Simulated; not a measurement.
# HfPd3, space group Pm-3m: an equation of state with a fit

With the Python package of the program (0.2.0).

Run as a notebook:

**Cell 1**
```python
import dft as az
from ase.eos import EquationOfState
from ase.units import GPa
import numpy as np
```

**Cell 2**
```python
OCCUPATIONS = 'fermi_dirac'
XC = 'pbesol'
KMESH = (6, 6, 6)

vectors0 = np.array([
    [3.978571, 0.0, 0.0],
    [0.0, 3.978571, 0.0],
    [0.0, 0.0, 3.978571],
])
sites = [
    ('Hf', (0.0, 0.0, 0.0)),
    ('Pd', (0.5, 0.5, 0.0)),
    ('Pd', (0.5, 0.0, 0.5)),
    ('Pd', (0.0, 0.5, 0.5)),
]
```

**Cell 3**
```python
def make_crystal(cell):
    crystal = az.Crystal(lattice=az.Lattice.of(cell))
    for symbol, position in sites:
        crystal = crystal.atom(symbol, position)
    return crystal

# uniform scaling of the cell
volumes, energies = [], []
for scale in np.linspace(0.88, 1.12, 7):
    cell = vectors0 * scale ** (1 / 3)
    job = (
        make_crystal(cell).calculation()
        .pseudopotentials('paw')
        .basis(17 * az.Ha)
        .occupations(OCCUPATIONS)
        .functional(XC)
        .kpoints(*KMESH)
    )
    data = job.run().report
    volumes.append(abs(np.linalg.det(cell)) / len(sites))
    energies.append(data['free_energy_ev'] / len(sites))
    print(f'V = {volumes[-1]:8.4f} A^3/atom  F = {energies[-1]:.5f} eV/atom')
```
Output:
```text
V =  13.8549 A^3/atom  F = -9080.24638 eV/atom
V =  14.4847 A^3/atom  F = -9080.33475 eV/atom
V =  15.1145 A^3/atom  F = -9080.37535 eV/atom
V =  15.7442 A^3/atom  F = -9080.37833 eV/atom
V =  16.3740 A^3/atom  F = -9080.35171 eV/atom
V =  17.0038 A^3/atom  F = -9080.30186 eV/atom
V =  17.6335 A^3/atom  F = -9080.23389 eV/atom
```

**Cell 4**
```python
eos = EquationOfState(volumes, energies, eos='birchmurnaghan')
v0, e0, bulk = eos.fit()
print(f'V0 = {v0:.4f} A^3/atom, E0 = {e0:.5f} eV/atom, B = {bulk / GPa:.1f} GPa')
```
Output:
```text
V0 = 15.4798 A^3/atom, E0 = -9080.38107 eV/atom, B = 203.4 GPa
```

A third-order Birch-Murnaghan fit through the 7 points has its minimum at 15.48 Å³ an atom, 1.7 % below the typed cell, with a bulk modulus of 203 GPa and dB/dP = 4.9. From that minimum the energy rises by 134.7 meV an atom on the compressed side and 147.2 meV on the expanded side.

Caveats:
- Absolute energies stand on the zero of these potentials, so only differences at equal settings mean something.
- Spin is left out of this run.
- The mesh is modest for a metal, so energies can be off by several to tens of meV an atom and pressures by half a GPa or more; differences at equal mesh fare better.
- Spin-orbit coupling, which matters for elements this heavy, is left out.
- The structure comes from a database of computed cells and needn't be a stable or known phase.
- Processor time in the engine: 15 s on 1 thread of Intel(R) Xeon(R) Processor @ 2.30GHz, with other jobs on the host, peak memory 0.63 GiB.
